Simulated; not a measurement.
Computed with DFT PBE, scalar-relativistic, plane waves, PAW. Settings: cutoff 420 eV, Γ-centred meshes spaced at most about 0.3 Å⁻¹, and about 0.25 Å⁻¹ or finer for metals (2π included), Gaussian smearing. No spin polarisation.

Each guess is relaxed in cell and atoms at zero pressure, on a coarse mesh first where it starts far from rest and then on a converged one. The steps can't lower the symmetry of the start, but it can rise. Energies are static (0 K, no zero-point motion).

Two unrelaxed guesses for Hf3Si2:

A.

```xyz
5
Lattice="4.3980 0.0000 0.0000 0.0000 4.3980 0.0000 0.0000 0.0000 4.3980" Properties=species:S:1:pos:R:3 pbc="T T T"
Hf    2.1990    0.0000    0.0000
Hf    0.0000    2.1990    0.0000
Hf    0.0000    0.0000    2.1990
Si    2.1990    2.1990    2.1990
Si    0.0000    0.0000    0.0000
```

B.

```xyz
5
Lattice="4.7197 0.0000 0.0000 0.0000 4.7197 0.0000 0.0000 0.0000 4.7197" Properties=species:S:1:pos:R:3 pbc="T T T"
Hf    0.0000    2.3599    2.3599
Hf    2.3599    0.0000    2.3599
Hf    2.3599    2.3599    0.0000
Si    2.3599    2.3599    2.3599
Si    0.0000    0.0000    0.0000
```

Problem. Where do they end, and which end is lower?

Solution. Both fall into one structure. A: Pm-3m at 17.0 Å³/atom → Pm-3m at 22.4 Å³/atom; B: Pm-3m at 21.0 Å³/atom → Pm-3m at 22.4 Å³/atom. Conventional cell: a = 4.822 Å. Around Hf lie 2 Si at 2.41 Å, 4 Si at 3.41 Å and 8 Hf at 3.41 Å; Si on its first site has 6 Hf at 2.41 Å; around Si on its second site lie 12 Hf at 3.41 Å.

```xyz
5
Lattice="4.8217 0.0000 0.0000 0.0000 4.8217 0.0000 0.0000 0.0000 4.8217" Properties=species:S:1:pos:R:3 pbc="T T T"
Hf    0.0000    2.4108    2.4108
Hf    2.4108    0.0000    2.4108
Hf    2.4108    2.4108    0.0000
Si    2.4108    2.4108    2.4108
Si    0.0000    0.0000    0.0000
```

Ends held by symmetry can be saddle points. This end isn't the lowest form computed: that has space group P4/mbm (No. 127), is reached from a Materials Project cell and lies 1.18 eV/atom below it. Even the lowest of the cells shown lies +0.38 eV/atom against the elements. These runs have no spin–orbit coupling, which can matter for Hf. Some structure types and database cells were kept out of the candidates from the start, so a known form may be missing.
